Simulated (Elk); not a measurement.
Runs of Elk 11.2.3 (patched build) on KF (Carobbiite). The structure is cubic, space group Fm-3m (No. 225). The conventional cell has a = 5.344 Å, b = 5.344 Å, c = 5.344 Å, α = 90.00°, β = 90.00°, γ = 90.00°. K (site symmetry m-3m) is surrounded by 6 F at 2.67 Å. F (site symmetry m-3m) has 6 K at 2.67 Å as nearest neighbours. 

```tsv
task	level	potentials or basis	band path	tasks	gmaxvr	lmaxapw	epspot	rgkmax	gap on the mesh (eV)
band structure	PBEsol	APW+lo	G-X-W-K-G-L-U-W-L-K	[0, 21]	14	9	1e-06	8	6.05
band structure	TB-mBJ	APW+lo	G-X-W-K-G-L-U-W-L-K	[0, 21]	14	9	-	8	10.21
band structure	LDA	APW+lo	G-X-W-K-G-L-U-W-L-K	[0, 21]	14	9	1e-06	8	(a)
single point	PBEsol	APW+lo converged	-	[0, 33, 43, 53]	20	10	1e-06	10	6.04
```

Alike in all rows: no spin polarisation; cell as given; k mesh 9 × 9 × 9; smearing fermi-dirac 0.05 eV.

Q: Fill in the values left out.

A: (a) 5.80.

Caveats: this is a model potential without an energy functional, so only levels have meaning (some runs); an odd mesh through Γ misses points on the zone boundary, where band edges often lie (some runs).

Wall time of the runs with 2 atoms in the input: LDA band structure, 6.7 s; PBEsol band structure, 7.6 s; PBEsol single point, 31 s; TB-mBJ band structure, 33 s. They ran on 4 threads of Arm Neoverse V1 or Arm Neoverse V2. Launch command: `OMP_NUM_THREADS=4 elk`. Each time covers all that its run computed. The hosts were shared with other jobs.
